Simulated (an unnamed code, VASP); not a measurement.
# GaN (P6_3mc) in two plane-wave programs, part 2 of 2

One calculation is typed for both programs; each brings its own data sets. How far apart do they land? Of the first pair: The structure shown is the start of the unnamed-code relaxation below; VASP solves that cell, so the two are compared at the walk's first step.

VASP 6.6.1 and the unnamed code.

So far: The structure; the unnamed code: relaxation, r2SCAN.

## (3) VASP: single point, r2SCAN, start cell, pair 1

Level of this step: r2SCAN; plane waves and PAW (Ga_d, N) (VASP).

The same cell, functional, mesh and smearing now go to VASP, with its own data sets.

Lines of VASP's logs that name or quote its potential files are left out.

Contents of INCAR:

```
SYSTEM = GaN
PREC = Accurate
ENCUT = 580
EDIFF = 1E-06
NELM = 120
ISMEAR = -1
SIGMA = 0.01
LREAL = Auto
ALGO = Normal
METAGGA = R2SCAN
LASPH = .TRUE.
NBANDS = 376
LORBIT = 11
LWAVE = .FALSE.
LCHARG = .FALSE.
ISIF = 2
ISYM = 0
GGA_COMPAT = .FALSE.
EFERMI = MIDGAP
LMIXTAU = .TRUE.
NCORE = 2
```

Contents of POSCAR:

```
GaN
1.0
    9.2633231052      0.0000000000      0.0000000000
   -4.6316615526      8.0222731326      0.0000000000
    0.0000000000      0.0000000000     10.0566333324
Ga N
36 36
Direct
    0.2158309949      0.1023000572      0.2527986172
    0.1014200686      0.2180893085      0.5013104121
    0.2271818248      0.1133719814      0.7426546990
    0.1174231912      0.2203617317      0.9954817551
    0.2137764285      0.4447123578      0.2504357986
    0.1167530488      0.5544187946      0.4941001462
    0.2311160286      0.4453325063      0.7480698313
    0.1046553280      0.5469048395      0.9961165600
    0.2300331363      0.7813501107      0.2544891432
    0.1178304058      0.8859274525      0.5003597957
    0.2246866811      0.7841389711      0.7556438371
    0.1148979792      0.8878757781      0.9926983186
    0.5549212157      0.1105064594      0.2416187326
    0.4498891035      0.2183564398      0.4967977687
    0.5478601968      0.1017751436      0.7497585674
    0.4366213617      0.2135099331      0.0017398136
    0.5459138099      0.4376850479      0.2505208171
    0.4443151241      0.5488055477      0.5045879503
    0.5600301587      0.4414202735      0.7547542750
    0.4362878941      0.5541650012      0.0034022984
    0.5488461459      0.7715510177      0.2548102248
    0.4393492500      0.8819927822      0.5050953766
    0.5514277169      0.7731342348      0.7563935910
    0.4515845066      0.8953985836      0.0044016388
    0.8969164928      0.1146090372      0.2542487049
    0.7691899780      0.2219746162      0.4979849453
    0.8943057909      0.1077724463      0.7532387579
    0.7691600322      0.2197710014      0.9959344911
    0.8827089451      0.4347232938      0.2482611146
    0.7771616029      0.5511220981      0.4925817454
    0.8814316580      0.4384718573      0.7544134055
    0.7876253520      0.5592734037      0.0001347039
    0.8927403092      0.7787388807      0.2568368473
    0.7771364226      0.8853789796      0.5069279978
    0.8929700108      0.7838318262      0.7433069053
    0.7764334530      0.8802311868      0.0023861532
    0.2262532159      0.1073214519      0.4428813155
    0.1050451026      0.2124148570      0.1869832515
    0.2252633253      0.1049916883      0.9407526045
    0.1137751382      0.2317479060      0.6892896232
    0.2168493821      0.4443735511      0.4442004449
    0.1041417625      0.5545542923      0.1931564904
    0.2201621825      0.4388186418      0.9314153843
    0.1062824516      0.5457921873      0.6863279959
    0.2195712372      0.7710725997      0.4437996149
    0.1105346267      0.8863300816      0.1956082055
    0.2305287100      0.7834840445      0.9337841691
    0.1202808879      0.8906163979      0.6896341719
    0.5572191011      0.1107692278      0.4457154648
    0.4532418909      0.2282189810      0.1845024014
    0.5521280510      0.1079626667      0.9305943342
    0.4403856076      0.2280555610      0.6873606476
    0.5629648728      0.4482809224      0.4326240061
    0.4423000055      0.5581312087      0.1809422637
    0.5607744300      0.4543720888      0.9386610497
    0.4386251509      0.5593263812      0.6859806629
    0.5521330753      0.7690046073      0.4416231410
    0.4523251783      0.8959385802      0.1840025323
    0.5508341488      0.7708701633      0.9323295073
    0.4377271267      0.8908526152      0.6911924468
    0.8960330718      0.1183713125      0.4423357055
    0.7746223698      0.2241969290      0.1947467841
    0.8968715680      0.1108047539      0.9406040458
    0.7788961930      0.2162839598      0.6827828731
    0.8877849325      0.4471055698      0.4306156799
    0.7730460651      0.5605889909      0.1863399945
    0.8965568891      0.4511029405      0.9335768432
    0.7702891304      0.5470788550      0.6850154294
    0.8880239643      0.7687875865      0.4371292912
    0.7681919398      0.8846890255      0.1900704676
    0.8866009148      0.7684021596      0.9363786755
    0.7712735518      0.8859814273      0.6819252302
```

Contents of KPOINTS:

```
Points of the shifted mesh
1
Reciprocal
 0.2500000000  0.2500000000  0.2500000000 1
```

Potentials, in the order of the species: Ga_d and N (PBE family, release 64).

The run is started by

```sh
$ mpirun -np 8 vasp_std
```

Numbers of over 12 decimals in the logs are rounded to 6 here.

The log of the run:

```text
[banner, memory and clock lines left out]
running    8 mpi-ranks, on    1 nodes
[...]
|                                                                             |
|               ----> ADVICE to this user running VASP <----                  |
|                                                                             |
|     You enforced a specific xc type in the INCAR file but a different       |
|     [... a line on the potential file left out ...]
|     I HOPE YOU KNOW WHAT YOU ARE DOING!                                     |
|                                                                             |

 LDA part: xc-table for (None), standard interpolation
 POSCAR, INCAR and KPOINTS ok, starting setup
[...]
entering main loop
       N       E                     dE             d eps       ncg     rms          rms(c)
DAV:   1     0.138193054711E+05    0.13819E+05   -0.23887E+05   752   0.365E+03
DAV:   2     0.280396713523E+04   -0.11015E+05   -0.10510E+05   752   0.106E+03
DAV:   3    -0.386691174354E+03   -0.31907E+04   -0.30226E+04   856   0.370E+02
DAV:   4    -0.896696583788E+03   -0.51001E+03   -0.49291E+03   848   0.144E+02
[...]
DAV:  21    -0.779651156007E+03   -0.33260E-05   -0.18076E-05  1032   0.112E-02    0.485E-02
DAV:  22    -0.779651154861E+03    0.11459E-05   -0.57646E-07   496   0.252E-03    0.487E-02
DAV:  23    -0.779651153921E+03    0.93995E-06   -0.78395E-07   488   0.610E-03
   1 F= -.77965115E+03 E0= -.77965115E+03  d E =0.000000E+00
```

Parts of OUTCAR (step 3):

```text
 POSITION                                       TOTAL-FORCE (eV/Angst)
 -----------------------------------------------------------------------------------
      1.52549      0.82068      2.54230         0.789473      1.558247      0.115067
     -0.07063      1.74957      5.04150         2.873348      1.252223      0.797288
      1.57936      0.90950      7.46861        -1.549308      0.129812      1.049098
      0.06709      1.76780     10.01120        -0.311073     -0.034623      0.794224
     -0.07948      3.56760      2.51854         1.465651     -0.745775      0.208627
     -1.48636      4.44770      4.96898        -2.943076     -0.702665      2.342543
      0.07827      3.57258      7.52306        -2.456860      0.462566     -0.068014
     -1.56362      4.38742     10.01758         1.922993      1.847347      0.927620
     -1.48808      6.26820      2.55930        -0.652288     -0.506970     -0.547854
     -3.01181      7.10715      5.03193        -1.544910     -0.223746      0.222118
     -1.55052      6.29058      7.59923         0.358230     -3.105390     -1.713079
     -3.04800      7.12278      9.98320        -0.761810     -1.234903      1.800633
      4.62859      0.88651      2.42987        -0.121721      0.530771      2.549489
      3.15612      1.75172      4.99611        -1.465115      1.566461      0.769894
[...]
-----------------------------------------------------------------------------------
    total drift:                                0.029055     -0.015137     -0.072421

  FREE ENERGIE OF THE ION-ELECTRON SYSTEM (eV)
  ---------------------------------------------------
  free  energy   TOTEN  =      -779.6511539214 eV

  energy  without entropy=     -779.6511539214  energy(sigma->0) =     -779.65115392

[... 1 further part left out ...]
```

The run ends at a pressure of 25.18 GPa, with forces up to 3.8 eV/Å.

## (4) Differences

Known differences besides the potentials themselves: VASP keeps PBE cores, the unnamed code makes them for the functional; the cutoff is 500 eV in the unnamed code and 580 eV in VASP (PREC = Accurate, projectors in real space). Total energies have different zeros and are not compared.

Forces on 7 of the 72 atoms, those with the largest forces and the largest differences (eV/Å; atoms numbered as in POSCAR):

| atom | unnamed code x, y, z | VASP x, y, z |
| --- | --- | --- |
| Ga6 | -2.895, -0.678, 2.329 | -2.943, -0.703, 2.343 |
| Ga11 | 0.366, -3.034, -1.678 | 0.358, -3.105, -1.713 |
| Ga34 | 0.073, 0.262, -3.407 | 0.082, 0.273, -3.474 |
| N41 | 2.814, -1.353, -2.027 | 2.850, -1.366, -2.051 |
| N49 | -0.545, -2.219, -2.557 | -0.545, -2.263, -2.611 |
| N61 | -2.363, -2.322, -0.985 | -2.399, -2.350, -0.978 |
| N62 | 1.409, -1.846, -2.368 | 1.439, -1.872, -2.395 |

The forces differ by 23 meV/Å r.m.s., which is 1.7 % of the r.m.s. force of 1.388 eV/Å (both taken over all components). VASP's last cycles still show a density residual of 5e-03, so its state may not be settled.

## (5) the unnamed code: relaxation, r2SCAN

This run makes the geometry at which the two programs are then compared.

The structure compared here is the end of the unnamed-code relaxation.

This is the run of step 2 again, met here at its other cell.

## (6) VASP: single point, r2SCAN, relaxed atoms in a fixed cell, pair 2

The same cell, functional, mesh and smearing now go to VASP, with its own data sets.

INCAR is that of step 3.

Contents of POSCAR:

```
GaN
1.0
    9.2633231052      0.0000000000      0.0000000000
   -4.6316615526      8.0222731326      0.0000000000
    0.0000000000      0.0000000000     10.0566333324
Ga N
36 36
Direct
    0.2220006305      0.1093073786      0.2498472019
    0.1104938605      0.2207244262      0.4998599491
    0.2219620765      0.1094421306      0.7499017669
    0.1105469949      0.2208035477      0.9998902396
    0.2219522588      0.4425747934      0.2499089162
    0.1105811456      0.5540840687      0.4998396718
    0.2219119523      0.4427299490      0.7498288750
    0.1105143935      0.5540641532      0.9998782899
    0.2218796802      0.7759247819      0.2498444786
    0.1105776694      0.8875047761      0.4998880745
    0.2218128836      0.7760148870      0.7499164506
    0.1104992659      0.8874450942      0.9998628352
    0.5552886968      0.1094263142      0.2499294195
    0.4438934764      0.2209409615      0.4998961314
    0.5552022140      0.1093051031      0.7498167295
    0.4438891927      0.2208047102      0.9998763231
    0.5553744922      0.4428003732      0.2498372939
    0.4439398662      0.5541522786      0.4998972576
    0.5552632683      0.4427359474      0.7499668910
    0.4438561422      0.5541481013      0.9998995411
    0.5552049682      0.7760466600      0.2499205021
    0.4437722034      0.8874681681      0.4998572726
    0.5551669874      0.7760359486      0.7498840133
    0.4438583471      0.8874857096      0.9999221547
    0.8885659758      0.1092988410      0.2498569608
    0.7771528237      0.2208299582      0.4998926923
    0.8886045526      0.1093393947      0.7498931687
    0.7771469355      0.2207493979      0.9998464004
    0.8886093316      0.4426518428      0.2498972647
    0.7772945305      0.5542507709      0.4998922057
    0.8885507734      0.4426425570      0.7498364721
    0.7772964613      0.5541600183      0.9998632450
    0.8886065917      0.7760587389      0.2499202256
    0.7771508521      0.8875503557      0.4998951099
    0.8885512079      0.7760329680      0.7498372664
    0.7771599468      0.8874379271      0.9998772751
    0.2216741686      0.1097067213      0.4381297808
    0.1107922774      0.2203478594      0.1881621707
    0.2216382603      0.1096883067      0.9381792673
    0.1108105331      0.2204746854      0.6881329056
    0.2216968755      0.4429790947      0.4381883574
    0.1108373721      0.5536738641      0.1881659495
    0.2216492651      0.4430073208      0.9381068115
    0.1107728798      0.5538054406      0.6881212467
    0.2215475361      0.7762999822      0.4381309121
    0.1108103730      0.8870728714      0.1881377391
    0.2216083320      0.7763190423      0.9381838303
    0.1107947860      0.8872005099      0.6881617992
    0.5549138118      0.1097229303      0.4382000405
    0.4442258996      0.2205542883      0.1881512134
    0.5549190404      0.1096579998      0.9381001274
    0.4441724321      0.2205153814      0.6881672802
    0.5550892388      0.4431254076      0.4381166605
    0.4441504476      0.5538162656      0.1881609993
    0.5550097336      0.4430552208      0.9382279237
    0.4441582711      0.5537880253      0.6881555682
    0.5549090685      0.7763770304      0.4381831506
    0.4441451317      0.8871929105      0.1881879476
    0.5549239631      0.7763523308      0.9381352472
    0.4440088586      0.8870594388      0.6881186452
    0.8882744278      0.1097606947      0.4381420829
    0.7774824387      0.2204315894      0.1881307527
    0.8883016545      0.1096694404      0.9381616424
    0.7774445232      0.2203968165      0.6881587636
    0.8883204164      0.4430596834      0.4381733073
    0.7776047196      0.5538411516      0.1881470762
    0.8883070639      0.4429809108      0.9381232268
    0.7774496070      0.5537747625      0.6881577872
    0.8883162481      0.7764844586      0.4381902940
    0.7774102130      0.8870511481      0.1881545927
    0.8882715842      0.7763478042      0.9381136009
    0.7773945139      0.8871123819      0.6881416169
```

KPOINTS is that of step 3.

The run is started by

```sh
$ mpirun -np 8 vasp_std
```

The log of the run:

```text
[banner, memory and clock lines left out]
running    8 mpi-ranks, on    1 nodes
[...]
[... a notice as in an earlier step ...]

 LDA part: xc-table for (None), standard interpolation
 POSCAR, INCAR and KPOINTS ok, starting setup
[...]
entering main loop
       N       E                     dE             d eps       ncg     rms          rms(c)
DAV:   1     0.138063697613E+05    0.13806E+05   -0.23894E+05   752   0.365E+03
DAV:   2     0.278168566356E+04   -0.11025E+05   -0.10521E+05   752   0.105E+03
DAV:   3    -0.409780827866E+03   -0.31915E+04   -0.30062E+04   880   0.369E+02
DAV:   4    -0.897821767616E+03   -0.48804E+03   -0.47691E+03   768   0.143E+02
[...]
DAV:  27    -0.785411876490E+03   -0.29299E-05   -0.77576E-06   800   0.208E-02    0.736E-03
DAV:  28    -0.785411870426E+03    0.60637E-05   -0.13127E-06   464   0.742E-03    0.491E-03
DAV:  29    -0.785411869838E+03    0.58765E-06   -0.75931E-07   464   0.552E-03
   1 F= -.78541187E+03 E0= -.78541187E+03  d E =0.000000E+00
```

From OUTCAR (step 6):

```text
 POSITION                                       TOTAL-FORCE (eV/Angst)
 -----------------------------------------------------------------------------------
      1.55019      0.87689      2.51262         0.006957     -0.003349      0.001043
      0.00122      1.77071      5.02691        -0.002343      0.006317      0.003737
      1.54921      0.87797      7.54149         0.010798     -0.010138     -0.001955
      0.00135      1.77135     10.05553        -0.004729      0.001459      0.001268
      0.00616      3.55046      2.51324        -0.000773      0.003210      0.001099
     -1.54198      4.44501      5.02670        -0.016489      0.000563      0.004224
      0.00507      3.55170      7.54075         0.003353      0.000932      0.003752
     -1.54251      4.44485     10.05541        -0.010042      0.001053      0.000434
     -1.53848      6.22468      2.51259         0.007368      0.010104     -0.000477
     -3.08631      7.11981      5.02719        -0.016178     -0.005329     -0.001382
     -1.53951      6.22540      7.54163         0.011766      0.006717     -0.007699
     -3.08675      7.11933     10.05525        -0.012233     -0.004875     -0.000535
      4.63699      0.87785      2.51345        -0.001505     -0.010715     -0.006367
      3.08860      1.77245      5.02727         0.001959      0.009038     -0.003066
[...]
-----------------------------------------------------------------------------------
    total drift:                               -0.001940      0.003117      0.041289

  FREE ENERGIE OF THE ION-ELECTRON SYSTEM (eV)
  ---------------------------------------------------
  free  energy   TOTEN  =      -785.4118698385 eV

  energy  without entropy=     -785.4118698385  energy(sigma->0) =     -785.41186984

[... 1 part as in an earlier step ...]
```

The run ends at a pressure of 23.16 GPa, with forces up to 0.017 eV/Å.

## (7) Differences

Both answers:

| quantity | unnamed code | VASP | difference |
| --- | --- | --- | --- |
| gap on the k mesh (eV) | 4.764 | 4.749 | +0.015 |

The largest component of a force difference here is 12 meV/Å. A gap on the mesh is an upper bound, since the band edges may lie between its points.

## (8) Summary of results

| Property | Result |
| --- | --- |
| r.m.s. force difference (single point, r2SCAN, start cell, pair 1) | 1.7 % of the r.m.s. force |
| difference in gap on the k mesh (single point, r2SCAN, relaxed atoms in a fixed cell, pair 2) | 0.015 eV |

The r.m.s. force difference is 1.7 % of the r.m.s. force (single point, r2SCAN, start cell, pair 1), within the 3 % picked in this series as the mark of a large difference. Such differences can come from data sets, numerical settings and the points named under the comparisons, not from the functional's error against experiment.

[Lines on the potential files, build, host, timing and source positions are cut from VASP's logs without a mark.]

[Logs are printed without paths, hosts, clocks, repeated set-up lines and the standing remarks that a program may print on its own settings, such as how far it seeks lower states.]

[Hosts, paths, dates, database ids (printed as entryN), source tags and the programs' standing remarks are cut or masked in the printed files.]

[VASP runs that did not converge can be left out without a line of their own.]
